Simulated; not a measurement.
**CdBr2: energies, forces and stress near the listed structure**

How do energy, forces, pressure and gap of CdBr2 change under moves of single atoms, random distortions, swapped elements, distortions that keep the symmetry, other functionals? Each case is one self-consistent run.

The COD entry's cell or inner coordinates are ideal or old and differ from later refinements, so a difference from it is no clean test against experiment.

Computed with an electronic-structure code (DFT PBE, scalar-relativistic, plane waves, PAW, unless a step's input says otherwise).

1 further run of the same task is left out (set aside as unsound or not needed).

### Step 1. Starting point

The structure is trigonal, space group R-3m (No. 166). The conventional cell has a = 3.950 Å, b = 3.950 Å, c = 18.670 Å, α = 90.00°, β = 90.00°, γ = 120.00°. Around Cd (site symmetry -3m) lie 6 Br at 2.76 Å. Around Br (site symmetry 3m) lie 3 Cd at 2.76 Å.

Structure file:

```
CELL_PARAMETERS angstrom
1.97500 1.14027 6.22333
-1.97500 1.14027 6.22333
0.00000 -2.28053 6.22333
ATOMIC_POSITIONS crystal
Cd 0.00000 0.00000 0.00000
Br 0.25000 0.25000 0.25000
Br 0.75000 0.75000 0.75000
```

The structure comes from the Crystallography Open Database.

### Step 2. A distortion that keeps the symmetry

The change: strain xx, yy, zz, yz, xz, xy = +5.1, +5.1, +2.1, +0.0, +0.0, +0.0 %; atoms moved by 0.06 Å root mean square, at most 0.07 Å.

File input.yaml:

```yaml
crystal:
  lattice:
    - [2.0750929215, 1.1980554568, 6.3520284644]
    - [-2.0750929215, 1.1980554568, 6.3520284644]
    - [0.0, -2.3961109137, 6.3520284644]
  atoms:
    - { symbol: Cd, position: [0.0, 0.0, 0.0] }
    - { symbol: Br, position: [0.2460640208, 0.2460640208, 0.2460640208] }
    - { symbol: Br, position: [0.7539359792, 0.7539359792, 0.7539359792] }
basis:
  ecutwfc: 420
kpoints:
  mp_grid: { grid: [9, 9, 9] }
hamiltonian:
  xc: pbe
scf:
  occupations: { method: gaussian, width: 0.02 }
output:
  forces: true
  stress: true
  eigenvalues: true
  populations: true
```

What it wrote, shortened:

```text
Warning: RAYON_NUM_THREADS=1 ignored (pool sized by the plan → 1); use --threads N
[...]
Pseudopotentials: kind: paw
Pseudopotential: Cd, paw, valence charge 20, recommended cutoff 420 eV (normal), Cd.paw
Pseudopotential: Br, paw, valence charge 7, recommended cutoff 420 eV (normal), Br.paw
Functional definition: PBE
[...]
Crystal: 3 atoms, lattice volume = 94.750 Å³
Basis set: ecut = 420 eV, 1821 PW (Γ), FFT grids on a1−a3, a2−a3, a3, exchange–correlation on 60×60×96 points (8 copies of the dense FFT grid, shifted against one another)
Bands: 21, of which v1, the nominal top of the filled ones, is band 17 counted from 1 (16 counted from 0)
Symmetry: 12 space group operations
Space group: R-3m (ITA 166), of the structure as read, at distance tolerance 4.6e-5 Å
k-points: 85 of 729
[...]
SCF iter   1: F=—  HF=-13823.332298 eV  |F-HF|=—  |Δ(HF+E_count)|=         —  Δρ=4.41e-4  dr2=9.14e-5  ethr=1.77e-3  ⟨swp⟩=6.3  Hψ=8882  notcnv=0
[...]
SCF iter   6: F=-13823.333239 eV  HF=-13823.333239 eV  |F-HF|=5.86e-9  |Δ(HF+E_count)|=   7.91e-8  Δρ=6.50e-6  dr2=7.46e-8  ethr=2.94e-10  ⟨swp⟩=3.6  Hψ=7361  notcnv=0
[...]
SCF converged after 6 iterations
Free energy (F): -13823.333239 eV
[...]
E sigma→0 (E₀):  -13823.333239 eV
Fermi energy:    4.391885 eV
[...]
--- Forces (eV/Å), atoms counted from 1 ---
  atom   1  Cd     0.00000000     0.00000000     0.00000000
  atom   2  Br     0.00000000    -0.00000000     0.72073085
  atom   3  Br    -0.00000000     0.00000000    -0.72073085
[...]
--- Stress (GPa, compression-positive) ---
       -2.571190       0.000000       0.000000
        0.000000      -2.571190      -0.000000
        0.000000      -0.000000      -2.470054
  P = ⅓ Tr σ = -2.5375 GPa (-25.375 kbar)
--- Band table (eV; the first three rows and the last of 85) ---
  k-point 0: bands = ["-97.5982", "-58.6744", "-58.6744", "-58.6720", "-10.1799", "-9.7074", "-3.6687", "-3.6687", "-3.5813", "-3.4867", "-3.4867", "0.1171", "2.8970", "2.8970", "2.9886", "2.9886", "3.1488", "5.5124", "8.5753", "10.9833", "10.9833"]
[...]
--- Löwdin populations: 3 sites ---
  site symbol       q [e]
     0     Cd     18.7709
     1     Br      7.5191
     2     Br      7.5191
  spilling = 0.005613 (of n_electrons = 34.000000)
```

Wall time 9.3 s (1 thread of an x86-64 CPU, shared host); peak memory 0.48 GiB.

Site by site:

```csv
atom,Löwdin electrons
Cd1,18.77
Br2,7.52
Br3,7.52
```

The Löwdin counts miss 0.19 of the 34 electrons, which the atomic orbitals do not span, so they are no charges.

### Step 3. One atom moved

The change: atom 2 (Br) moved by 0.37 Å.

File input.yaml:

```yaml
crystal:
  lattice:
    - [1.9749999253, 1.1402667385, 6.22333]
    - [-1.9749999253, 1.1402667385, 6.22333]
    - [0.0, -2.2805334771, 6.22333]
  atoms:
    - { symbol: Cd, position: [0.0, 0.0, 0.0] }
    - { symbol: Br, position: [0.2201261797, 0.2124552933, 0.2593113722] }
    - { symbol: Br, position: [0.75, 0.75, 0.75] }
basis:
  ecutwfc: 420
kpoints:
  mp_grid: { grid: [9, 9, 9] }
hamiltonian:
  xc: pbe
scf:
  occupations: { method: gaussian, width: 0.02 }
output:
  forces: true
  stress: true
  eigenvalues: true
  populations: true
```

What it wrote, shortened:

```text
Warning: RAYON_NUM_THREADS=1 ignored (pool sized by the plan → 1); use --threads N
[...]
Pseudopotentials: kind: paw
Pseudopotential: Cd, paw, valence charge 20, recommended cutoff 420 eV (normal), Cd.paw
Pseudopotential: Br, paw, valence charge 7, recommended cutoff 420 eV (normal), Br.paw
Functional definition: PBE
[...]
Crystal: 3 atoms, lattice volume = 84.091 Å³
Basis set: ecut = 420 eV, 1671 PW (Γ), FFT grids on a1−a3, a2−a3, a3, exchange–correlation on 54×54×90 points (8 copies of the dense FFT grid, shifted against one another)
Bands: 21, of which v1, the nominal top of the filled ones, is band 17 counted from 1 (16 counted from 0)
Symmetry: 1 space group operations
Space group: P1 (ITA 1), of the structure as read, at distance tolerance 4.4e-5 Å
k-points: 365 of 729 (time reversal used)
[...]
SCF converged after 6 iterations
Free energy (F): -13823.161562 eV
[...]
E sigma→0 (E₀):  -13823.161562 eV
Fermi energy:    5.954510 eV
[...]
--- Forces (eV/Å), atoms counted from 1 ---
  atom   1  Cd     0.00022087    -0.02117046    -0.93006601
  atom   2  Br    -0.00303817     0.03805907     1.28384348
  atom   3  Br     0.00281688    -0.01688913    -0.35375096
[...]
--- Stress (GPa, compression-positive) ---
        1.235656      -0.017759      -0.008472
       -0.017759       1.052203       0.087907
       -0.008472       0.087907      -1.371160
  P = ⅓ Tr σ = 0.3056 GPa (3.056 kbar)
--- Band table (eV; the first three rows and the last of 365) ---
  k-point 0: bands = ["-96.2924", "-57.3803", "-57.3741", "-57.3547", "-9.4178", "-8.2577", "-2.4494", "-2.4417", "-2.3507", "-2.2085", "-2.2034", "0.8906", "4.0011", "4.0131", "4.4743", "4.8217", "4.8794", "6.9741", "10.2124", "12.6955", "12.7761"]
[...]
--- Löwdin populations: 3 sites ---
  site symbol       q [e]
     0     Cd     18.7703
     1     Br      7.5382
     2     Br      7.4826
  spilling = 0.006146 (of n_electrons = 34.000000)
```

Wall time 54 s (1 thread of an x86-64 CPU, shared host); peak memory 0.85 GiB.

By site:

| atom | Löwdin electrons |
| --- | --- |
| Cd1 | 18.77 |
| Br2 | 7.54 |
| Br3 | 7.48 |

The Löwdin counts miss 0.21 of the 34 electrons, which the atomic orbitals do not span, so they are no charges.

Sizes of the forces (eV/Å): Cd1 0.93, Br2 1.28, Br3 0.35.

### Step 4. Functional and cell changed: r2SCAN

The change: strain xx, yy, zz, yz, xz, xy = -1.1, -1.1, +7.9, +0.0, +0.0, +0.0 %; atoms moved by 0.03 Å root mean square, at most 0.04 Å.

File input.yaml:

```yaml
crystal:
  lattice:
    - [1.9539859261, 1.1281343004, 6.7172134688]
    - [-1.9539859261, 1.1281343004, 6.7172134688]
    - [0.0, -2.2562686009, 6.7172134688]
  atoms:
    - { symbol: Cd, position: [0.0, 0.0, 0.0] }
    - { symbol: Br, position: [0.2519679896, 0.2519679896, 0.2519679896] }
    - { symbol: Br, position: [0.7480320104, 0.7480320104, 0.7480320104] }
basis:
  ecutwfc: 500
kpoints:
  mp_grid: { grid: [9, 9, 9] }
hamiltonian:
  xc: r2scan
scf:
  occupations: { method: gaussian, width: 0.02 }
output:
  forces: true
  stress: true
  eigenvalues: true
```

What it wrote, shortened:

```text
Warning: RAYON_NUM_THREADS=1 ignored (pool sized by the plan → 1); use --threads N
[...]
Pseudopotentials: kind: paw
Pseudopotential: Cd, paw, valence charge 20, recommended cutoff 500 eV (meta_gga), Cd.paw
Pseudopotential: Br, paw, valence charge 7, recommended cutoff 500 eV (meta_gga), Br.paw
Functional definition: r2SCAN
[...]
Crystal: 3 atoms, lattice volume = 88.843 Å³
Basis set: ecut = 500 eV, 2233 PW (Γ), FFT grids on a1−a3, a2−a3, a3, exchange–correlation on 120×120×216 points (64 copies of the dense FFT grid, shifted against one another)
Bands: 21, of which v1, the nominal top of the filled ones, is band 17 counted from 1 (16 counted from 0)
Symmetry: 12 space group operations
Space group: R-3m (ITA 166), of the structure as read, at distance tolerance 4.5e-5 Å
k-points: 85 of 729
[...]
SCF iter   1: F=—  HF=-13857.058090 eV  |F-HF|=—  |Δ(HF+E_count)|=         —  Δρ=4.88e-3  dr2=2.68e-2  dr2_τ=1.97e-2  ethr=1.77e-3  ⟨swp⟩=6.3  Hψ=8882  notcnv=0
[...]
SCF iter   6: F=-13857.066868 eV  HF=-13857.066868 eV  |F-HF|=3.78e-8  |Δ(HF+E_count)|=   5.11e-7  Δρ=8.64e-6  dr2=6.93e-8  dr2_τ=7.23e-9  ethr=2.94e-10  ⟨swp⟩=4.8  Hψ=9703  notcnv=0
[...]
SCF converged after 6 iterations
Free energy (F): -13857.066868 eV
[...]
E sigma→0 (E₀):  -13857.066868 eV
Fermi energy:    5.330153 eV
[...]
--- Forces (eV/Å), atoms counted from 1 ---
  atom   1  Cd     0.00000000    -0.00000000     0.00000000
  atom   2  Br     0.00000000    -0.00000000     0.16778203
  atom   3  Br     0.00000000     0.00000000    -0.16778203
[...]
--- Stress (GPa, compression-positive) ---
        1.214252       0.000000       0.000000
        0.000000       1.214252       0.000000
        0.000000       0.000000      -0.915286
  P = ⅓ Tr σ = 0.5044 GPa (5.044 kbar)
--- Band table (eV; the first three rows and the last of 85) ---
[... band rows left out ...]
[...]
```

It took 17 s on 1 thread of an x86-64 CPU, shared host; peak memory 0.71 GiB.

### Step 5. Random moves and strain, cell strained

Against the listed cell: strain xx, yy, zz, yz, xz, xy = -0.4, -3.3, -3.5, -1.9, +2.0, +0.1 %; atoms moved by 0.06 Å root mean square, at most 0.07 Å.

File input.yaml:

```yaml
crystal:
  lattice:
    - [2.0917160177, 0.9859121446, 6.0245650212]
    - [-1.8411408336, 0.9830681447, 5.9455650242]
    - [0.1228246159, -2.3231499998, 6.0499576028]
  atoms:
    - { symbol: Cd, position: [0.0077504109, -0.0066951593, 0.004750322] }
    - { symbol: Br, position: [0.2492634834, 0.2430153819, 0.2459991146] }
    - { symbol: Br, position: [0.7429835741, 0.7636823091, 0.7492505635] }
basis:
  ecutwfc: 420
kpoints:
  mp_grid: { grid: [9, 9, 9] }
hamiltonian:
  xc: pbe
scf:
  occupations: { method: gaussian, width: 0.02 }
output:
  forces: true
  stress: true
  eigenvalues: true
```

What it wrote, shortened:

```text
Warning: RAYON_NUM_THREADS=1 ignored (pool sized by the plan → 1); use --threads N
[...]
Pseudopotentials: kind: paw
Pseudopotential: Cd, paw, valence charge 20, recommended cutoff 420 eV (normal), Cd.paw
Pseudopotential: Br, paw, valence charge 7, recommended cutoff 420 eV (normal), Br.paw
Functional definition: PBE
[...]
Crystal: 3 atoms, lattice volume = 78.075 Å³
Basis set: ecut = 420 eV, 1545 PW (Γ), FFT grids on a1−a3, a2−a3, a2, exchange–correlation on 54×54×90 points (8 copies of the dense FFT grid, shifted against one another)
Bands: 21, of which v1, the nominal top of the filled ones, is band 17 counted from 1 (16 counted from 0)
Symmetry: 1 space group operations
Space group: P1 (ITA 1), of the structure as read, at distance tolerance 4.3e-5 Å
k-points: 365 of 729 (time reversal used)
[...]
SCF iter   1: F=—  HF=-13823.197229 eV  |F-HF|=—  |Δ(HF+E_count)|=         —  Δρ=4.98e-4  dr2=1.00e-4  ethr=1.77e-3  ⟨swp⟩=6.6  Hψ=37942  notcnv=0
[...]
SCF iter   6: F=-13823.198394 eV  HF=-13823.198394 eV  |F-HF|=1.10e-9  |Δ(HF+E_count)|=   9.22e-8  Δρ=3.37e-6  dr2=7.34e-9  ethr=2.94e-10  ⟨swp⟩=6.0  Hψ=34491  notcnv=0
[...]
SCF converged after 6 iterations
Free energy (F): -13823.198394 eV
[...]
E sigma→0 (E₀):  -13823.198394 eV
Fermi energy:    7.174424 eV
[...]
--- Forces (eV/Å), atoms counted from 1 ---
  atom   1  Cd    -0.17811769     0.06221114    -0.36734026
  atom   2  Br     0.14852568    -0.09633446    -0.18616210
  atom   3  Br     0.02958712     0.03412511     0.55346679
[...]
--- Stress (GPa, compression-positive) ---
        6.214079      -0.028769      -0.639161
       -0.028769       7.022752       0.778557
       -0.639161       0.778557       6.383433
  P = ⅓ Tr σ = 6.5401 GPa (65.401 kbar)
--- Band table (eV; the first three rows and the last of 365) ---
  k-point 0: bands = ["-95.2464", "-56.3380", "-56.3275", "-56.3239", "-8.6907", "-7.8223", "-1.6285", "-1.5683", "-1.4723", "-1.2389", "-1.2206", "1.6993", "4.9020", "5.1329", "5.3881", "5.4297", "5.4971", "8.5633", "10.8934", "13.5352", "13.7515"]
[...]
```

It took 39 s on 1 thread of an x86-64 CPU, shared host; peak memory 0.83 GiB.

### Step 6. Functional and cell changed: r2SCAN

The change: strain xx, yy, zz, yz, xz, xy = +4.8, +4.8, +4.8, +0.0, +0.0, +0.0 %.

File input.yaml:

```yaml
crystal:
  lattice:
    - [2.0699974217, 1.1951135686, 6.522672173]
    - [-2.0699974217, 1.1951135686, 6.522672173]
    - [0.0, -2.3902271373, 6.522672173]
  atoms:
    - { symbol: Cd, position: [0.0, 0.0, 0.0] }
    - { symbol: Br, position: [0.25, 0.25, 0.25] }
    - { symbol: Br, position: [0.75, 0.75, 0.75] }
basis:
  ecutwfc: 500
kpoints:
  mp_grid: { grid: [9, 9, 9] }
hamiltonian:
  xc: r2scan
scf:
  occupations: { method: gaussian, width: 0.02 }
output:
  forces: true
  stress: true
  eigenvalues: true
```

What it wrote, shortened:

```text
Warning: RAYON_NUM_THREADS=1 ignored (pool sized by the plan → 1); use --threads N
[...]
Pseudopotentials: kind: paw
Pseudopotential: Cd, paw, valence charge 20, recommended cutoff 500 eV (meta_gga), Cd.paw
Pseudopotential: Br, paw, valence charge 7, recommended cutoff 500 eV (meta_gga), Br.paw
Functional definition: r2SCAN
[...]
Crystal: 3 atoms, lattice volume = 96.818 Å³
Basis set: ecut = 500 eV, 2465 PW (Γ), FFT grids on a1−a3, a2−a3, a3, exchange–correlation on 128×128×216 points (64 copies of the dense FFT grid, shifted against one another)
Bands: 21, of which v1, the nominal top of the filled ones, is band 17 counted from 1 (16 counted from 0)
Symmetry: 12 space group operations
Space group: R-3m (ITA 166), of the structure as read, at distance tolerance 4.6e-5 Å
k-points: 85 of 729
[...]
SCF iter   1: F=—  HF=-13856.976842 eV  |F-HF|=—  |Δ(HF+E_count)|=         —  Δρ=4.88e-3  dr2=3.16e-2  dr2_τ=1.93e-2  ethr=1.77e-3  ⟨swp⟩=6.3  Hψ=8898  notcnv=0
[...]
SCF iter   7: F=-13856.980701 eV  HF=-13856.980701 eV  |F-HF|=8.85e-9  |Δ(HF+E_count)|=   9.08e-8  Δρ=2.00e-6  dr2=7.39e-9  dr2_τ=3.26e-10  ethr=2.94e-10  ⟨swp⟩=5.9  Hψ=7854  notcnv=0
[...]
SCF converged after 7 iterations
Free energy (F): -13856.980701 eV
[...]
E sigma→0 (E₀):  -13856.980701 eV
Fermi energy:    4.084552 eV
[...]
--- Forces (eV/Å), atoms counted from 1 ---
  atom   1  Cd    -0.00000000     0.00000000    -0.00000000
  atom   2  Br    -0.00000000    -0.00000000     0.64186259
  atom   3  Br    -0.00000000     0.00000000    -0.64186259
[...]
--- Stress (GPa, compression-positive) ---
       -3.497227       0.000000       0.000000
        0.000000      -3.497227      -0.000000
        0.000000      -0.000000      -3.242618
  P = ⅓ Tr σ = -3.4124 GPa (-34.124 kbar)
--- Band table (eV; the first three rows and the last of 85) ---
[... band rows left out ...]
[...]
```

Run time: 19 s. Hardware: 1 thread of an x86-64 CPU, shared host; peak memory 0.77 GiB.

### Step 7. Substitution of an element, cell strained: Br → I, first probe

What differs from the listed cell: I takes all sites of Br, and lengths are scaled by 1.059 as a first guess of the size; strain xx, yy, zz, yz, xz, xy = +4.7, +4.7, +4.7, +0.0, +0.0, +0.0 %.

File input.yaml:

```yaml
crystal:
  lattice:
    - [2.1914598554, 1.2652399374, 6.9054067735]
    - [-2.1914598554, 1.2652399374, 6.9054067735]
    - [0.0, -2.5304798749, 6.9054067735]
  atoms:
    - { symbol: Cd, position: [0.0, 0.0, 0.0] }
    - { symbol: I, position: [0.25, 0.25, 0.25] }
    - { symbol: I, position: [0.75, 0.75, 0.75] }
basis:
  ecutwfc: 420
kpoints:
  mp_grid: { grid: [6, 6, 6] }
hamiltonian:
  xc: pbe
scf:
  occupations: { method: gaussian, width: 0.1 }
output:
  forces: true
  stress: true
  eigenvalues: true
```

What it wrote, shortened:

```text
Warning: RAYON_NUM_THREADS=1 ignored (pool sized by the plan → 1); use --threads N
[...]
Pseudopotentials: kind: paw
Pseudopotential: Cd, paw, valence charge 20, recommended cutoff 420 eV (normal), Cd.paw
Pseudopotential: I, paw, valence charge 17, recommended cutoff 420 eV (normal), I.paw
Functional definition: PBE
[...]
Crystal: 3 atoms, lattice volume = 114.881 Å³
Basis set: ecut = 420 eV, 2267 PW (Γ), FFT grids on a1−a3, a2−a3, a3, exchange–correlation on 60×60×100 points (8 copies of the dense FFT grid, shifted against one another)
Bands: 33, of which v1, the nominal top of the filled ones, is band 27 counted from 1 (26 counted from 0)
Symmetry: 12 space group operations
Space group: R-3m (ITA 166), of the structure as read, at distance tolerance 4.9e-5 Å
k-points: 32 of 216
[...]
SCF iter   1: F=—  HF=-23282.009081 eV  |F-HF|=—  |Δ(HF+E_count)|=         —  Δρ=5.85e-4  dr2=5.22e-4  ethr=1.77e-3  ⟨swp⟩=8.0  Hψ=4841  notcnv=0
[...]
SCF iter   7: F=-23282.009522 eV  HF=-23282.009522 eV  |F-HF|=2.24e-8  |Δ(HF+E_count)|=   1.14e-7  Δρ=4.55e-6  dr2=5.98e-8  ethr=1.85e-10  ⟨swp⟩=8.3  Hψ=4280  notcnv=0
[...]
SCF converged after 7 iterations
Free energy (F): -23282.009522 eV
[...]
E sigma→0 (E₀):  -23282.009522 eV
Fermi energy:    6.352815 eV
[...]
--- Forces (eV/Å), atoms counted from 1 ---
  atom   1  Cd     0.00000000     0.00000000    -0.00000000
  atom   2  I      0.00000000    -0.00000000     0.21989173
  atom   3  I      0.00000000     0.00000000    -0.21989173
[...]
--- Stress (GPa, compression-positive) ---
       -0.692745       0.000000       0.000000
        0.000000      -0.692745      -0.000000
        0.000000      -0.000000      -0.067184
  P = ⅓ Tr σ = -0.4842 GPa (-4.842 kbar)
--- Band table (eV; the first three rows and the last of 32) ---
[...]
```

It took 5.3 s on 1 thread of an x86-64 CPU, shared host; peak memory 0.45 GiB.

### Step 8. Substitution of an element, cell strained: Br → I

Changes to input.yaml since step 7:

```diff
@@ -12,3 +12,3 @@
 kpoints:
-  mp_grid: { grid: [6, 6, 6] }
+  mp_grid: { grid: [9, 9, 9] }
 hamiltonian:
@@ -16,3 +16,3 @@
 scf:
-  occupations: { method: gaussian, width: 0.1 }
+  occupations: { method: gaussian, width: 0.02 }
 output:
```

What it wrote, shortened:

```text
Warning: RAYON_NUM_THREADS=1 ignored (pool sized by the plan → 1); use --threads N
[...]
Pseudopotentials: kind: paw
Pseudopotential: Cd, paw, valence charge 20, recommended cutoff 420 eV (normal), Cd.paw
Pseudopotential: I, paw, valence charge 17, recommended cutoff 420 eV (normal), I.paw
Functional definition: PBE
[...]
Crystal: 3 atoms, lattice volume = 114.881 Å³
Basis set: ecut = 420 eV, 2267 PW (Γ), FFT grids on a1−a3, a2−a3, a3, exchange–correlation on 60×60×100 points (8 copies of the dense FFT grid, shifted against one another)
Bands: 33, of which v1, the nominal top of the filled ones, is band 27 counted from 1 (26 counted from 0)
Symmetry: 12 space group operations
Space group: R-3m (ITA 166), of the structure as read, at distance tolerance 4.9e-5 Å
k-points: 85 of 729
[...]
SCF iter   1: F=—  HF=-23282.009903 eV  |F-HF|=—  |Δ(HF+E_count)|=         —  Δρ=5.86e-4  dr2=5.04e-4  ethr=1.77e-3  ⟨swp⟩=8.0  Hψ=12937  notcnv=0  defer=2
[...]
SCF iter   7: F=-23282.010300 eV  HF=-23282.010300 eV  |F-HF|=3.97e-8  |Δ(HF+E_count)|=   1.33e-7  Δρ=5.22e-6  dr2=9.38e-8  ethr=1.85e-10  ⟨swp⟩=6.1  Hψ=11872  notcnv=0
[...]
SCF converged after 7 iterations
Free energy (F): -23282.010300 eV
[...]
E sigma→0 (E₀):  -23282.010300 eV
Fermi energy:    6.377210 eV
[...]
--- Forces (eV/Å), atoms counted from 1 ---
  atom   1  Cd    -0.00000000     0.00000000    -0.00000000
  atom   2  I      0.00000000    -0.00000000     0.21967512
  atom   3  I      0.00000000     0.00000000    -0.21967512
[...]
--- Stress (GPa, compression-positive) ---
       -0.700722       0.000000       0.000000
        0.000000      -0.700722      -0.000000
        0.000000      -0.000000      -0.065756
  P = ⅓ Tr σ = -0.4891 GPa (-4.891 kbar)
--- Band table (eV; the first three rows and the last of 85) ---
[...]
```

Wall time 14 s (1 thread of an x86-64 CPU, shared host); peak memory 0.58 GiB.

### Step 9. All points side by side

| step | case | energy (meV/atom) | pressure (GPa) | largest force (eV/Å) | gap on the mesh (eV) |
| --- | --- | --- | --- | --- | --- |
| 2 | a distortion that keeps the symmetry | +0.0 | -2.5 | 0.72 | 2.24 |
| 3 | one atom moved | +57.2 | 0.3 | 1.28 | 2.04 |
| 4 | functional and cell changed: r2SCAN | n/a | 0.5 | 0.17 | 3.46 |
| 5 | random moves and strain, cell strained | +44.9 | 6.5 | 0.56 | 2.78 |
| 6 | functional and cell changed: r2SCAN | n/a | -3.4 | 0.64 | 3.03 |
| 8 | substitution of an element, cell strained: Br → I | n/a | -0.5 | 0.22 | 2.07 |

Energies are counted from step 2, with the smearing taken to zero. Other atoms or functionals have another zero of energy (n/a). 

Among the distorted cells of the listed formula and level the largest force, 1.28 eV/Å, acts on Br2 in step 3. Among the distorted cells of the listed formula and level the gap runs from 2.04 eV to 2.78 eV. Spin-orbit coupling is left out, which matters for the bands of I.

The gaps are Kohn-Sham values of a semilocal functional, not quasiparticle or optical gaps. Such gaps usually fall short of the measured ones; spin-orbit coupling, left out here, narrows gaps with I, so the two errors partly cancel.
